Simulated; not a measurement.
A plane-wave DFT run (scalar-relativistic PAW potentials unless the input names others): input and command.

```yaml
crystal:
  lattice:
    - [2.5253163642, -4.3703814541, 0.0]
    - [2.5253163642, 4.3703814541, 0.0]
    - [0.0, 0.0, 7.3599460573]
  atoms:
    - { symbol: Cd, position: [0.8337065361, 0.1662934639, 0.0002367815] }
    - { symbol: Cd, position: [0.1662934639, 0.8337065361, 0.5002367815] }
    - { symbol: Te, position: [0.1671017772, 0.8328982228, 0.8747632185] }
    - { symbol: Te, position: [0.8328982228, 0.1671017772, 0.3747632185] }
basis:
  ecutwfc: "40 Ry/bohr"
kpoints:
  mp_grid: { grid: [8, 8, 4] }
hamiltonian:
  xc: pbe
scf:
  occupations: { method: gaussian, width: 0.05 }
  max_iter: 75
output:
  forces: true
  eigenvalues: true
  stress: true
```

```bash
dft run input.yaml --threads 2 --pin off --max-ram 5120MiB --backend cpu --events-out ev --progress --plain --runs-dir out
```

What is wrong with this input?

The program refuses it, because of a cutoff in the wrong unit (basis.ecutwfc: 420 → "40 Ry/bohr"). With the sound run's settings it is accepted.

Abridged log:
```
Error: YAML parse error: error: line 12 column 12: unknown unit factor `Ry/bohr`
  --> <input>:12:12
   |
10 |     - { symbol: Te, position: [0.8328982228, 0.1671017772, 0.3747632185] }
11 | basis:
12 |   ecutwfc: "40 Ry/bohr"
   |            ^ unknown unit factor `Ry/bohr`
13 | kpoints:
14 |   mp_grid: { grid: [8, 8, 4] }
   |
```